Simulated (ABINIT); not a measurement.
Wanted: the native input for an ABINIT 10.8.3 (patched build) run.

| Quantity | Value |
| --- | --- |
| Task | single point |
| Functional | RPBE |
| Potentials or basis | JTH PAW PBE v2.0 |
| Cutoff | 626 eV |
| k mesh | 10 × 10 × 10 |
| Occupations | fermi-dirac, width 0.05 eV |
| Spin | no spin polarisation |
| Fine-grid cutoff | 1224.51 eV |

WC:

```xyz
2
Lattice="0.0000 2.1927 2.1927 2.1927 0.0000 2.1927 2.1927 2.1927 0.0000" Properties=species:S:1:pos:R:3 pbc="T T T"
W     0.0000    0.0000    0.0000
C     2.1927    2.1927    2.1927
```

Measurements of this composition are mostly on another form, of space group No. 187.

These files were run (other wordings do the same):

run.abi

```
# Pseudopotentials
pp_dirpath "./"
pseudos "W.GGA_PBE-JTH.xml, C.GGA_PBE-JTH.xml"

# Structure
acell 3*1.0
rprim
     0.0000000000     4.1435722378     4.1435722378
     4.1435722378     0.0000000000     4.1435722378
     4.1435722378     4.1435722378     0.0000000000
ntypat 2
znucl 74 6
natom 2
typat 1 2
xred
     0.0000000000     0.0000000000     0.0000000000
     0.5000000000     0.5000000000     0.5000000000

# Plane-wave basis
ecut 23.0
pawecutdg 45.0
pawxcdev 0

# k points
kptopt 1
ngkpt 10 10 10
nshiftk 1
shiftk 0.0 0.0 0.0

# Exchange and correlation
ixc 15

# Bands and occupations
nband 13
occopt 3
tsmear 0.05 eV

# SCF cycle
nstep 100
tolvrs 1.0e-9

# Output
iomode 3
prtwf 0
prtden 0
prteig 0
prtebands 0
enunit 2
```

Potentials or basis: JTH PAW PBE v2.0.

The run is started by

```sh
$ abinit run.abi > log 2>&1
```

Results of the run:

- Pressure: 3.1 GPa
- Band gap on the k mesh: none (metal or under the smearing width)
- Valence electrons inside the program's atomic spheres: W 11.77; C 2.49

Caveat: the PAW data sets were made with another functional, which shifts forces and pressure a little.

It took 29 s on 1 thread of Arm Neoverse V1, with other jobs on the host, peak memory 0.11 GiB.
